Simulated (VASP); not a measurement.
Input of a VASP 6.6.1 run:

The input INCAR:

```
PREC = Accurate ; ENCUT = 600
EDIFF = 1E-6 ; ISMEAR = -1
SIGMA = 0.05 ; LREAL = F
LASPH = T ; NELM = 80
ALGO = Normal ; ISIF = 3
LWAVE = F ; LCHARG = F
GGA = PE ; IBRION = 2
NSW = 40 ; EDIFFG = -0.01
PSTRESS = 200
```

File KPOINTS:

```
Automatic mesh
0
Gamma
  5 5 5
```

POSCAR

```
KNbO3
1.0
    3.9960000000      0.0000000000      0.0000000000
    0.0000000000      3.9960000000      0.0000000000
    0.0000000000      0.0000000000      4.0630000000
Nb K O
1 1 3
Direct
    0.5000000000      0.5000000000      0.5000000000
    0.0000000000      0.0000000000      0.0180000000
    0.0000000000      0.5000000000      0.5400000000
    0.5000000000      0.0000000000      0.5400000000
    0.5000000000      0.5000000000      0.0440000000
```

Potentials or basis: VASP PAW PBE potentials, release 64 (Nb_sv, K_sv, O).

Run with:

```console
$ cat potpaw_PBE.64/Nb_sv/POTCAR potpaw_PBE.64/K_sv/POTCAR potpaw_PBE.64/O/POTCAR > POTCAR
$ mpirun -np 1 vasp_std > vasp.out
```

Q: Estimate the relaxed cell.

A: a = 3.894 Å, b = 3.894 Å, c = 3.922 Å, α = 90.00°, β = 90.00°, γ = 90.00°.

Q: Predict the relaxed volume.

A: 11.90 Å³/atom.

Q: Predict the space group after relaxing (to 0.05 Å).

A: P4mm (No. 99).

Q: Predict the band gap on the k mesh.

A: 1.87 eV, indirect (least direct gap 2.45 eV).

Final structure:
```yaml
crystal:
  lattice:
    - [3.89433, 0.00000, 0.00000]
    - [0.00000, 3.89433, 0.00000]
    - [0.00000, 0.00000, 3.92172]
  atoms:
    - { symbol: Nb, position: [0.50000, 0.50000, 0.51052] }
    - { symbol: K, position: [0.00000, 0.00000, 0.02320] }
    - { symbol: O, position: [0.00000, 0.50000, 0.53846] }
    - { symbol: O, position: [0.50000, 0.00000, 0.53846] }
    - { symbol: O, position: [0.50000, 0.50000, 0.03135] }
```

Caveat: the cell is relaxed towards a set pressure, so the enthalpy falls and the energy may rise; an odd mesh through Γ misses points on the zone boundary, where band edges often lie.

Cost: the PBE cell relaxation behind this (5 atoms in its input) took 4 min on one MPI rank of AMD EPYC 7R43 (Zen 3). The host was shared with other jobs.
